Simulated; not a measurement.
CrBr2:

```xyz
3
Lattice="3.7447 -1.8311 0.0000 3.7447 1.8311 0.0000 -0.7268 0.0000 6.4659" Properties=species:S:1:pos:R:3 pbc="T T T"
Br    2.0956    0.0000    4.9579
Br    4.6669    0.0000    1.5080
Cr    0.0000    0.0000    0.0000
```

The cell is a database's computed one.

Base run:

| Quantity | Value |
| --- | --- |
| Program | unnamed code |
| Functional | PBEsol |
| Potentials or basis | built-in PAW |
| Cutoff | 420 eV |
| Density cutoff | 1680 eV |
| k mesh | 8 × 8 × 4 |
| Occupations | fermi-dirac, width 0.05 eV |
| Spin | collinear spin, ferromagnetic start |
| Starting moments | [0.0, 0.0, 3.0] μB |

Its results: band gap on the k mesh 0.40 eV, indirect (least direct gap 0.61 eV); pressure -2.4 GPa; net moment 4.00 μB per cell; site moments Br -0.02; Cr +3.50 μB; largest force 0.395 eV/Å.

Q: After a change of settings the same cell gave: band gap on the k mesh 1.07 eV, indirect (least direct gap 1.25 eV); pressure -0.7 GPa; net moment 4.00 μB per cell; site moments Br -0.02; Cr +3.57 μB; largest force 0.098 eV/Å. Which change was it?
A. functional from PBEsol to LDA
B. functional from PBEsol to LDA; hubbard terms from none to Cr d U = 3 eV; hubbard projectors from none to ortho-atomic (the default)
C. functional from PBEsol to r2SCAN; cutoff from 420 eV to 500 eV; density cutoff from 1680 eV to 2000 eV

A: C.

r2SCAN gives the wider gap, since meta-GGAs in the generalised Kohn-Sham scheme recover part of the derivative discontinuity.

Caveats: the PAW data sets come from PBE, with cores solved anew for the run's functional, which leaves a small shift of forces and pressure; this functional lacks dispersion, which binds the layers, so the pressure and a relaxed spacing across them are unreliable (some runs); the magnetic or orbital state may not be the lowest (some runs).

Not every run made on this cell is shown here.

Run times: 10 timed runs behind this (inputs of 3 atoms) took 9.8 s to 4 min of wall time each (median 2.5 min), on 1 to 2 threads of various AMD EPYC, Arm Neoverse and Intel Xeon processors, plus one NVIDIA H100 GPU for 2 of the runs. Of these: PBEsol band structure, 9.8 s on 2 threads; LDA+U band structure, 14 s on 2 threads; LDA band structure, 26 s on one thread; r2SCAN band structure, 46 s on one thread. This isn't a like-for-like benchmark. The hosts were shared, so the times are rough. The program was a development build.
